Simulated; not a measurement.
Runs of the program on Sb. Symmetry: Im-3m, No. 229, cubic system. Conventional cell: a = 3.743 Å, b = 3.743 Å, c = 3.743 Å, α = 90.00°, β = 90.00°, γ = 90.00°. Sb (site symmetry m-3m) has 8 Sb at 3.24 Å as nearest neighbours. This isn't the form of Sb at room conditions, which is rhombohedral.

```csv
task,level,spin,cell,k mesh,cutoff (eV),points for each segment of the path,gap on the mesh (eV),pressure (GPa),relaxed volume (Å³/atom)
relaxation of cell and atoms,RPBE+D3(BJ),off,relaxed,10 × 10 × 10,420,-,none,0.0,(a)
band structure,r2SCAN,"SOC, no magnetisation",as given,7 × 7 × 7,500,14,none,1.8,-
relaxation of cell and atoms,PBEsol+D4,off,relaxed,10 × 10 × 10,420,-,none,0.0,25.46
relaxation of cell and atoms,PBEsol+D3(BJ),off,relaxed,10 × 10 × 10,420,-,none,0.0,24.93
```

Alike in all rows: potentials or basis built-in PAW; smearing fermi-dirac 0.05 eV.

Question: Fill in the values left out.

Answer: (a) 19.80.

Caveats: the PAW data sets come from PBE, with cores solved anew for the run's functional, which leaves a small shift of forces and pressure; the plane-wave basis is chosen anew once the cell has moved, so the energies of steps on either side of that aren't comparable (some runs); pairwise dispersion overbinds metals, which lowers pressure and volume (some runs); the volume moved by over 15 % (some runs).

A k mesh can miss the band edges, and rows without SOC leave out spin-orbit coupling on Sb.

A gap of «none» marks a metal or a gap under the smearing width.

Runs at the PBE level aren't shown here.

Wall-clock times: PBEsol+D4 cell relaxation, 2.1 s; PBEsol+D3(BJ) cell relaxation, 2.5 s; RPBE+D3(BJ) cell relaxation, 2.8 s; r2SCAN band structure with spin-orbit coupling, 8.2 s. They ran on 2 threads of Arm Neoverse V2. Launch command: `dft run input.yaml --threads 2 --pin off --max-ram 5632MiB --backend cpu --events-out ev --progress --plain --runs-dir out`. This isn't a like-for-like benchmark. The hosts were shared, so the times are rough. The program was a development build.
